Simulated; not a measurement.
TiAu: relaxation of cell and atoms with PBEsol+D3(BJ)

The system is TiAu.

```
Au Ti
1.0
     3.32226    0.00000    0.00000
     0.00000    3.32226    0.00000
     0.00000    0.00000    6.10292
Au Ti
2 2
Cartesian
  1.6611 0.0000 3.9038
  0.0000 1.6611 2.1992
  1.6611 0.0000 0.8270
  0.0000 1.6611 5.2760
```

Measurements of this composition are mostly on another form, of space group No. 51.

```yaml
Program: an electronic-structure code
Task: relaxation of cell and atoms
Functional: PBEsol
Dispersion: D3(BJ)
Potentials_or_basis: built-in PAW
Cutoff: "420 eV (not typed: the program's choice for these potentials)"
k_mesh: 8 × 8 × 5
Occupations: fermi-dirac, width 0.05 eV
Spin: no spin polarisation
```

```json
{
  "Relaxed volume": "15.81 Å³/atom",
  "Relaxed cell": "a = 3.265 Å, b = 3.265 Å, c = 5.935 Å, α = 90.00°, β = 90.00°, γ = 90.00°",
  "Space group after relaxing (to 0.05 Å)": "P4/nmm (No. 129)",
  "Energy gained by relaxing": "33.7 meV/atom",
  "Ionic steps": "5",
  "Pressure after relaxing": "0.0 GPa",
  "Band gap on the k mesh": "none (metal or under the smearing width)"
}
```

Step by step:
| step | energy change (eV) | largest force (eV/Å) | volume (Å³) |
| --- | --- | --- | --- |
| 1 | 0.0000 | 0.0182 | 67.36 |
| 2 | -0.1329 | 0.0533 | 63.78 |
| 3 | -0.1356 | 0.0062 | 63.18 |
| 4 | -0.1357 | 0.0013 | 63.25 |
| 5 | -0.1347 | 0.0012 | 63.25 |

Final structure:
```yaml
crystal:
  lattice:
    - [3.26453, 0.00000, 0.00000]
    - [0.00000, 3.26453, 0.00000]
    - [0.00000, 0.00000, 5.93527]
  atoms:
    - { symbol: Au, position: [0.50000, 0.00000, 0.63850] }
    - { symbol: Au, position: [0.00000, 0.50000, 0.36150] }
    - { symbol: Ti, position: [0.50000, 0.00000, 0.13438] }
    - { symbol: Ti, position: [0.00000, 0.50000, 0.86562] }
```

Levels at points of the mesh, in eV from the Fermi level:
```tsv
k point	band 27	band 28	band 29	band 30	band 31	band 32	band 33	band 34	band 35	band 36
(0.00, 0.00, 0.00)	-4.10	-3.76	-2.11	-1.01	0.57	0.57	1.40	1.58	2.42	2.42
(0.00, -0.50, 0.00)	-2.79	-2.79	-0.89	-0.89	0.30	0.30	0.64	0.64	1.83	1.83
(-0.50, -0.50, 0.00)	-2.15	-2.15	-1.34	-1.34	-0.20	-0.20	1.91	1.91	2.11	2.11
```

Run time: 13 s on 2 threads of Intel(R) Xeon(R) 6975P-C (Granite Rapids) (shared host), peak memory 0.47 GiB.

Caveat: the plane-wave basis is chosen anew once the cell has moved, so the energies of steps on either side of that aren't comparable; pairwise dispersion overbinds metals, which lowers pressure and volume; the PAW data sets come from PBE, with cores solved anew for the run's functional, which leaves a small shift of forces and pressure. The run has no spin-orbit coupling, so splittings on Au are missing.
